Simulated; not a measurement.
Level of theory: DFT PBEsol, scalar-relativistic, plane waves, PAW.

Plane waves to 420 eV, a k mesh through Γ of 16×16×16 on the computed 3-atom cell and Gaussian smearing (0.10 eV); no spin polarisation.

```xyz
3
Lattice="-1.6049 1.6642 2.0059 1.6049 -1.6642 2.0059 1.6252 1.6845 -2.0059" Properties=species:S:1:pos:R:3 pbc="T T T"
Ti    0.0000    0.0000   -0.3132
H     0.0102    1.6744    1.2560
H     1.6151    0.0102    1.0631
```

Task: Is this geometry at equilibrium? Which atom feels the largest force?

Result: It isn't. Atom 1 (Ti) feels (0.00, 0.00, 3.32) eV/Å, 3.319 eV/Å in size.

Task: Give all forces and the stress.

Result:
| atom | Fx | Fy | Fz |
| --- | --- | --- | --- |
| Ti1 | 0.000 | 0.000 | 3.319 |
| H2 | 0.000 | 0.000 | -2.117 |
| H3 | 0.000 | 0.000 | -1.203 |
Stress (GPa, compression positive):
```
15.31 -0.04  0.00
-0.04  1.76  0.00
 0.00  0.00 -4.14
```

Timing: the PBEsol single point behind this (3 atoms in its input) took 56 s on one thread (processor not recorded). The program was a development build.
